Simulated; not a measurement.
IrPt under changes of volume

One of the cells (15.111 Å³/atom); the others are scaled copies at fixed shape and fractional positions:

```
CELL_PARAMETERS angstrom
1.39242 0.80392 4.49970
-1.39242 0.80392 4.49970
0.00000 -1.60783 4.49970
ATOMIC_POSITIONS crystal
Pt 0.50000 0.50000 0.50000
Ir 0.00000 0.00000 0.00000
```

The cell comes from a database or a generator and needn't be the stable form of this composition.

| Quantity | Value |
| --- | --- |
| Program | unnamed code |
| Functional | r2SCAN |
| Potentials or basis | built-in PAW |
| Cutoff | 500 eV (not typed: the program's choice for these potentials) |
| k mesh | 11 × 11 × 11 |
| Occupations | fermi-dirac, width 0.05 eV |
| Spin | no spin polarisation |

```tsv
volume (Å³/atom)	energy over the lowest point (meV/atom)	pressure (GPa)
14.204	19.91	13.0
14.506	3.08	5.2
14.809	0.00	-1.6
15.111	9.04	-7.7
15.413	28.72	-12.9
15.715	57.76	-17.6
16.017	?	?
```

Q: What does the run at 16.017 Å³/atom give?

A: Energy over the lowest point 95.00 meV/atom; pressure -21.6 GPa.

Worked out: A Birch-Murnaghan fit of order 3 (a polynomial in V^(-2/3)) to the other rows has its minimum at 14.73 Å³/atom with B0 = V·E''(V) = 323 GPa and B' = 5.2 at fixed shape and positions, which overstates the stiffness. It gives 95.03 meV/atom at 16.017 Å³/atom, against the run's 95.00, and -dE/dV = -21.8 GPa, against -21.6.

Energies are extrapolated to zero smearing.

Caveats: the PAW data sets come from PBE, with cores solved anew for the run's functional, which leaves a small shift of forces and pressure.

Run times: 7 timed runs behind this (r2SCAN single point; inputs of 2 atoms) needed 6.9 to 9.3 s of wall time each (median 7.3 s), on 2 threads of Intel Xeon Platinum 8259CL (Skylake/Cascade Lake). Launch command: `dft run input.yaml --threads 2 --pin off --max-ram 5632MiB --backend cpu --events-out ev --progress --plain --runs-dir out`. The hosts were shared, so the times are rough. The program was a development build.
